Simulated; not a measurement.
# ZrPRu (P-62m) under several functionals

Plane-wave DFT with scalar-relativistic PAW potentials. The same structure was relaxed (cell and atoms, symmetry kept) in separate runs at each level. Whether it is the stable form of this composition wasn't checked. No spin polarisation.

| level | cutoff (eV) | k mesh | V (Å³/atom) | a (Å) | c (Å) | B0 (GPa) |
| --- | --- | --- | --- | --- | --- | --- |
| LDA | 420 | 6×6×10 | 14.658 | 6.370 | 3.754 | – |
| r2SCAN | 500 | 6×6×10 | 15.225 | 6.444 | 3.811 | 221 |
| PBE | 420 | 6×6×10 | 15.365 | 6.474 | 3.810 | – |

Where does PBE+D3(BJ) (420 eV, k mesh 6×6×10) fall?

V (Å³/atom) 14.901, a (Å) 6.408, c (Å) 3.771. Its volume is between those of LDA and r2SCAN. The usual order of volumes, LDA < PBE, holds here (14.658, 15.365 Å³/atom). As a rule LDA overbinds; PBE's gradient term for exchange weakens bonds. Adding D3 to PBE changes the volume by -3.0 %; the term is attractive, so it pulls cells in. In metals the pairwise form ignores screening by the conduction electrons and often pulls in too far. r2SCAN lies 0.9 % under PBE in volume.

Run times: 8 of the runs behind this (inputs of 9 atoms) took 1.8 to 6.3 min of wall time each (median 3.6 min), on 2 threads of various Arm Neoverse and Intel Xeon processors. The hosts were shared with other jobs. The program was a development build.
